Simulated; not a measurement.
## ThMg2: computed DOS

```cif
data_structure
_symmetry_space_group_name_H-M 'Fd-3m:1'
_symmetry_Int_Tables_number 227
_cell_length_a 8.5700
_cell_length_b 8.5700
_cell_length_c 8.5700
_cell_angle_alpha 90.000
_cell_angle_beta 90.000
_cell_angle_gamma 90.000
_cell_volume 629.42
loop_
_atom_site_label
_atom_site_type_symbol
_atom_site_symmetry_multiplicity
_atom_site_Wyckoff_symbol
_atom_site_fract_x
_atom_site_fract_y
_atom_site_fract_z
_atom_site_occupancy
Mg1 Mg 16 d 0.12500 0.62500 0.12500 1
Th1 Th 8 a 0.50000 0.00000 0.50000 1
```

The runs use the primitive cell with vectors (0.000, 4.285, 4.285), (4.285, 0.000, 4.285), (4.285, 4.285, 0.000) Å, to which the k mesh refers.

Symmetry: Fd-3m, No. 227, cubic system. The conventional cell has a = 8.570 Å, b = 8.570 Å, c = 8.570 Å, α = 90.00°, β = 90.00°, γ = 90.00°. Around Mg (site symmetry -3m) lie 6 Mg at 3.03 Å. Th (site symmetry -43m) is surrounded by 12 Mg at 3.55 Å and 4 Th at 3.71 Å.

The cell is COD entry 2310956, as deposited and not checked against the literature; nothing was relaxed.

Spin–orbit coupling is left out, though it moves levels of the heavy atoms by tenths of an eV or more.

The calculation used an electronic-structure code, DFT, PBE, all-electron LAPW, scalar-relativistic.

Numerical set-up: a Γ-centred 6×6×6 k mesh, Fermi–Dirac smearing of 0.05 eV, basis error target 1 meV/atom, no spin polarisation.

States per eV and cell, averaged over 0.6 eV, from -6.4 to 0.6 eV, with energies (bin centres) from the Fermi level; empty bins are left out. The partial columns, the largest 5 alone, are projections on Löwdin-orthogonalised atomic shells (those that the program's projection atoms carry: the occupied ones and, for some elements, an empty d or f shell; other empty shells have no column), summed over atoms of an element. Weights on diffuse s and p shells depend on that basis and aren't pure angular character.

```tsv
E (eV)	total	Th 6d	Mg 3s	Th 5f	Th 7s	Th 6p
-6.2	0.07	0.00	0.04	0.00	0.02	0.00
-5.6	0.52	0.01	0.33	0.00	0.16	0.01
-5.0	1.02	0.06	0.68	0.00	0.23	0.03
-4.4	1.73	0.26	1.21	0.00	0.17	0.05
-3.8	2.20	0.60	1.27	0.02	0.22	0.03
-3.2	0.95	0.30	0.45	0.01	0.14	0.01
-2.6	2.86	0.97	0.78	0.03	0.92	0.03
-2.0	3.49	1.83	0.94	0.07	0.48	0.03
-1.4	3.76	1.95	0.60	0.15	0.67	0.03
-0.8	5.26	3.49	0.41	0.39	0.18	0.03
-0.2	6.08	3.70	0.35	0.73	0.29	0.04
0.4	6.89	3.76	0.52	1.28	0.11	0.06
```

Which of the resolved shells contributes most within 0.3 eV of the Fermi level?

Th 6d, with 60 % of all states there; Th 5f follows with 12 %.

Where is the centre of the filled Th 6d states between -14 eV and the top of the filled states?

-1.41 eV from the Fermi level.

Timing: the run behind this (6 atoms in its input) needed 18 s of wall time on 2 threads (processor not recorded). The program was a development build.
